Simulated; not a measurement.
# IrW: the cost of one run

Method: DFT PBE, scalar-relativistic, plane waves, PAW.

3 further runs of the same task are left out: 1 that didn't finish, 2 set aside as unsound or not needed.

## Step 1: Starting point

It takes space group Pmma (No. 51, orthorhombic). The conventional cell has a = 4.485 Å, b = 2.782 Å, c = 4.855 Å, α = 90.00°, β = 90.00°, γ = 90.00°. Ir (site symmetry mm2) is surrounded by 8 W at 2.74 to 2.82 Å and 4 Ir at 2.78 to 2.82 Å. W (site symmetry mm2) has 8 Ir at 2.74 to 2.82 Å and 4 W at 2.78 to 2.80 Å as nearest neighbours.

Coordinates:

```xyz
4
Lattice="4.4851 0.0000 0.0000 0.0000 2.7820 0.0000 0.0000 0.0000 4.8549" Properties=species:S:1:pos:R:3 pbc="T T T"
Ir    1.1213    1.3910    3.2839
Ir    3.3638    1.3910    1.5710
W     1.1213    0.0000    0.8356
W     3.3638    0.0000    4.0192
```

It is the result of an earlier relaxation at this level (volume 15.14 Å³/atom; gap on the mesh: none (metal)).

## Step 2: Static run: bands, density of states and charges

The input, input.yaml:

```yaml
crystal:
  lattice:
    - [4.4850868754, 0.0, 0.0]
    - [0.0, 2.7820486718, 0.0]
    - [0.0, 0.0, 4.8548871989]
  atoms:
    - { symbol: Ir, position: [0.25, 0.5, 0.6764054193] }
    - { symbol: Ir, position: [0.75, 0.5, 0.3235945807] }
    - { symbol: W, position: [0.25, 0.0, 0.172124356] }
    - { symbol: W, position: [0.75, 0.0, 0.827875644] }
basis:
  ecutwfc: 420
kpoints:
  mp_grid: { grid: [10, 16, 10] }
  band_path:
    path:
      - [[0.0, 0.0, 0.0], [0.5, 0.0, 0.0], [0.5, 0.5, 0.0], [0.0, 0.5, 0.0], [0.0, 0.0, 0.0], [0.0, 0.0, 0.5], [0.5, 0.0, 0.5], [0.5, 0.5, 0.5], [0.0, 0.5, 0.5], [0.0, 0.0, 0.5]]
      - [[0.5, 0.0, 0.0], [0.5, 0.0, 0.5]]
      - [[0.0, 0.5, 0.0], [0.0, 0.5, 0.5]]
      - [[0.5, 0.5, 0.0], [0.5, 0.5, 0.5]]
    npoints: 14
hamiltonian:
  xc: pbe
scf:
  occupations: { method: gaussian, width: 0.1 }
  n_extra_bands: 10
output:
  forces: true
  stress: true
  eigenvalues: true
  populations: true
  dos: { projected: true, de: 0.02, nscf_kmesh: { grid: [15, 24, 15] } }
  bader: true
  write_density: true
  write_potential: true
  elf: true
  volumetric_format: npy
```

Command:

```sh
> dft run input.yaml --threads 1 --pin off --max-ram 2560MiB --backend cpu --events-out ev --progress --plain --runs-dir out
```

What time and memory should one allow on 1 thread of Intel Xeon 6975P-C (Granite Rapids), shared host?

About 100 s, with a peak of 1.3 GiB.
